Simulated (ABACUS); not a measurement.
Runs of ABACUS 3.10.1 on HgS. It takes space group Fm-3m (No. 225, cubic). Conventional cell: a = 5.582 Å, b = 5.582 Å, c = 5.582 Å, α = 90.00°, β = 90.00°, γ = 90.00°. Around Hg (site symmetry m-3m) lie 6 S at 2.79 Å. Around S (site symmetry m-3m) lie 6 Hg at 2.79 Å. Measurements of this composition are mostly on another form, of space group No. 152.

```tsv
task	level	potentials or basis	spin	k mesh	cutoff (eV)	SCF threshold on the density	eigensolver	mixing share	symmetry key	path	mesh quality	gap on the mesh (eV)	pressure (GPa)	V0 of scaled cells (Å³/atom)	B0 (GPa)
equation of state	PBE	PseudoDojo NC FR 0.4 PBE stringent, DZP LCAO (the cutoffs set its grid)	SOC, no magnetisation	5 × 5 × 5	1361	1e-07	genelpa	0.4	0	-	coarse	-	-	(b)	(a)
equation of state	PBE	PseudoDojo NC SR 0.5 PBE stringent, plane waves	off	6 × 6 × 6	1211	1e-08	dav	0.7	1	-	not flagged	-	-	21.61	66
single point	PBE	PseudoDojo NC SR 0.5 PBE stringent, plane waves	off	6 × 6 × 6	1211	1e-08	dav	0.7	1	-	not flagged	none	-0.4	-	-
single point	r2SCAN	SG15 ONCV 1.2 PBE, DZP LCAO (the cutoffs set its grid)	off	6 × 6 × 6	1361	1e-07	genelpa	0.7	1	-	not flagged	none	-1.8	-	-
```

Alike in all rows: cell as given; smearing fermi-dirac 0.05 eV.

Problem. Estimate the missing entries.

Solution. (a) 71; (b) 21.12.

Caveats: some runs use coarse meshes; the atomic orbitals were generated for these runs and aren't a published set (some runs); the basis of atomic orbitals isn't converged, which shifts pressures, moduli and gaps (some runs); the potentials were made for another functional, which shifts forces and pressure (some runs).

A k mesh can miss the band edges, and rows without SOC leave out spin-orbit coupling on Hg.

A gap of «none» marks a metal or a gap under the smearing width.

Wall time of the runs with 2 atoms in the input, where recorded: PBE band structure, 7.8 s on 4 MPI ranks of Intel Xeon Platinum 8488C (Sapphire Rapids); r2SCAN band structure, 9.8 s on 4 MPI ranks of Intel Xeon 6975P-C (Granite Rapids); PBE equation of state with spin-orbit coupling, 60 s on 4 MPI ranks of AMD EPYC 9R45 (Zen 5). Launch command of the longest: `OMP_NUM_THREADS=1 mpirun -np 4 abacus > log`. Each time covers all that its run computed. The hosts were shared with other jobs, which can slow a run.
